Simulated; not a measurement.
InAgS2 (started from an entry of an open crystallographic database), relaxed with r2SCAN. It is trigonal, R-3m (No. 166); a = 3.788 Å, c = 19.270 Å in the conventional setting, 19.95 Å³ an atom. Around In lie 6 S at 2.65 Å; around Ag lie 6 S at 2.78 Å; around S lie 3 In at 2.65 Å and 3 Ag at 2.78 Å.

```cif
data_structure
_symmetry_space_group_name_H-M 'R-3m:H'
_symmetry_Int_Tables_number 166
_cell_length_a 3.7875
_cell_length_b 3.7875
_cell_length_c 19.2697
_cell_angle_alpha 90.000
_cell_angle_beta 90.000
_cell_angle_gamma 120.000
_cell_volume 239.39
loop_
_atom_site_label
_atom_site_type_symbol
_atom_site_symmetry_multiplicity
_atom_site_Wyckoff_symbol
_atom_site_fract_x
_atom_site_fract_y
_atom_site_fract_z
_atom_site_occupancy
In1 In 3 a 0.00000 0.00000 0.00000 1
Ag1 Ag 3 b 0.66667 0.33333 0.83333 1
S1 S 6 c 0.00000 0.00000 0.74422 1
```

The questions ask for values computed with an electronic-structure code on this geometry. No magnetic order and no zero-point or thermal motion.

Given (8×8×8 mesh): The r2SCAN gap is indirect, 0.40 eV (k = (-0.096, 0.169, -0.266) to F), below the direct gap of 0.43 eV at F.

Q: Estimate the gap with PBE+SOC on 8×8×8.

A: The PBE+SOC gap is indirect, 0.09 eV (k = (-0.096, 0.169, -0.266) to k = (-0.109, 0.427, 0.427)), below the direct gap of 0.27 eV at k = (-0.109, 0.427, 0.427). The gap differs by -0.31 eV from r2SCAN's.

Q: What does HSE06 give for the gap (6×6×6 mesh)?

A: The HSE06 gap is direct at F: 0.91 eV. The gap differs by +0.51 eV from r2SCAN's.

Q: Roughly how does the cost of the PBE+SOC run (8×8×8) compare with r2SCAN's (8×8×8)?

A: About 2.9 times as much (70 core-seconds against 25 core-seconds, on a shared machine).

Q: What do these levels agree on?

A: Direct and least gap lie within 0.04 eV at some levels, so the kind of gap isn't settled.

Only the levels marked +SOC include spin-orbit coupling.

Where an edge lies off the special points, it is a point of the mesh or the k point where a search put PBE's edge or least direct gap, reused for the other functionals, whose own edges may lie a little apart.

Gaps or overlaps of about a tenth of an eV are at the limit of these meshes: between the points read a gap can be smaller or closed.

Coordinates of k points refer to the reciprocal vectors of the primitive cell of the runs.

PBE's own run along the path (0.17 eV) came before the search for the edges and missed one, so it isn't listed. Gaps under 0.1 eV (PBE+SOC) can't be told from a closed one: the bands may be in normal order or already inverted, which a gap's size doesn't show.
